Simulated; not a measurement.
**SnPt3 under changes of volume**

One of the cells (16.000 Å³/atom); the others are scaled copies at fixed shape and fractional positions:

```
CELL_PARAMETERS angstrom
4.00000 0.00000 0.00000
0.00000 4.00000 0.00000
0.00000 0.00000 4.00000
ATOMIC_POSITIONS crystal
Pt 0.50000 0.50000 0.00000
Pt 0.50000 0.00000 0.50000
Pt 0.00000 0.50000 0.50000
Sn 0.00000 0.00000 0.00000
```

- Program: an electronic-structure code
- Functional: PBEsol
- Potentials or basis: all-electron LAPW, scalar-relativistic
- Cutoff: 258 eV (chosen from the basis error)
- Basis error allowed: 0.001 eV/atom
- k mesh: 7 × 7 × 7
- Occupations: fermi-dirac, width 0.05 eV
- Spin: no spin polarisation

```csv
volume (Å³/atom),energy over the lowest point (meV/atom),pressure (GPa)
15.040,?,?
15.360,24.52,11.7
15.680,6.93,6.0
16.000,0.00,1.0
16.320,2.48,-3.4
16.640,13.25,-7.3
16.960,31.32,-10.7
```

What does the run at 15.040 Å³/atom give?

Energy over the lowest point 54.22 meV/atom; pressure 18.2 GPa.

Worked out: A Birch-Murnaghan fit of order 3 (a polynomial in V^(-2/3)) to the other rows has its minimum at 16.07 Å³/atom with B0 = V·E''(V) = 230 GPa and B' = 5.3. It gives 54.21 meV/atom at 15.040 Å³/atom, against the run's 54.22, and -dE/dV = 18.2 GPa, against 18.2.

Energies are extrapolated to zero smearing.

Time and hardware: 7 timed runs behind this (PBEsol single point; inputs of 4 atoms) needed 26 s of wall time each, on 2 threads of Arm Neoverse V1. Launch command: `dft run input.yaml --threads 2 --pin off --max-ram 8192MiB --backend cpu --events-out ev --progress --plain --runs-dir out`. The hosts were shared, so the times are rough. The program was a development build.
